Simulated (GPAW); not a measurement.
LaAg, 2 atoms in the cell. It takes space group Pm-3m (No. 221, cubic). The conventional cell has a = 3.760 Å, b = 3.760 Å, c = 3.760 Å, α = 90.00°, β = 90.00°, γ = 90.00°. Around La (site symmetry m-3m) lie 8 Ag at 3.26 Å. Ag (site symmetry m-3m) is surrounded by 8 La at 3.26 Å. 

- Program: GPAW 26.7.0
- Task: single point
- Functional: PBE
- Potentials or basis: GPAW PAW data sets (gpaw-data 1.2.1)
- Cutoff: 800 eV
- Basis: pw
- k mesh: 7 × 7 × 7
- Occupations: fermi-dirac, width 0.05 eV
- Spin: no spin polarisation
- Maxiter: 150

Potentials or basis: GPAW PAW data sets (gpaw-data 1.2.1), pw.

Command:

```bash
$ OMP_NUM_THREADS=1 python run.py
```

Hardware: 1 thread of Intel(R) Xeon(R) 6975P-C (Granite Rapids) (shared host).

**Question.** Estimate the wall time of this run.

**Answer.** It took 18 s on 1 thread of Intel(R) Xeon(R) 6975P-C (Granite Rapids) (shared host), peak memory 0.21 GiB. Counts: scf iterations 10, plane waves 2777, bands 29, k points 20.
